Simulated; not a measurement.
BaAs2Ru2:

```
Ba Ru As
1.0
    -2.08560    2.08560    6.21246
     2.08560   -2.08560    6.21246
     2.08560    2.08560   -6.21246
Ba Ru As
1 2 2
Direct
  0.00000 0.00000 0.00000
  0.25000 0.75000 0.50000
  0.75000 0.25000 0.50000
  0.34863 0.34863 0.00000
  0.65137 0.65137 0.00000
```

The cell is a database's computed one.

| Property | Result |
| --- | --- |
| Program | unnamed code |
| Task | relaxation of cell and atoms |
| Functional | PBEsol |
| Potentials or basis | built-in PAW |
| Cutoff | 420 eV (not typed: the program's choice for these potentials) |
| k mesh | 9 × 9 × 9 |
| Occupations | fermi-dirac, width 0.05 eV |
| Spin | no spin polarisation |

At the start: volume 21.62 Å³/atom.

How do energy, volume and symmetry change on relaxing?

It ends after 6 steps and the volume is 20.69 Å³/atom (-4.3 %); space group I4/mmm (No. 139, to 0.05 Å).

Step by step:
| step | energy change (eV) | largest force (eV/Å) | volume (Å³) |
| --- | --- | --- | --- |
| 1 | 0.0000 | 0.0600 | 108.09 |
| 2 | -0.0323 | 0.1829 | 101.55 |
| 3 | -0.0477 | 0.0348 | 103.78 |
| 4 | -0.0484 | 0.0136 | 103.59 |
| 5 | -0.0486 | 0.0004 | 103.46 |
| 6 | -0.0479 | 0.0003 | 103.46 |

Final structure:
```xyz
5
Lattice="-2.0711 2.0711 6.0297 2.0711 -2.0711 6.0297 2.0711 2.0711 -6.0297" Properties=species:S:1:pos:R:3 pbc="T T T"
Ba    0.0000    0.0000    0.0000
Ru    2.0711    0.0000    3.0149
Ru    0.0000    2.0711    3.0149
As    0.0000    0.0000    4.2451
As    0.0000    0.0000    7.8143
```

Caveat: the plane-wave basis is chosen anew once the cell has moved, so the energies of steps on either side of that aren't comparable; the PAW data sets come from PBE, with cores solved anew for the run's functional, which leaves a small shift of forces and pressure.

Run time: the PBEsol cell relaxation behind this (5 atoms in its input) took 17 s (wall time) on 2 threads of AMD EPYC 9R45 (Zen 5), with a peak memory of 0.66 GiB. The command was `dft run input.yaml --threads 2 --pin off --max-ram 5632MiB --backend cpu --events-out ev --progress --plain --runs-dir out`. The host was shared, and the program was a development build.
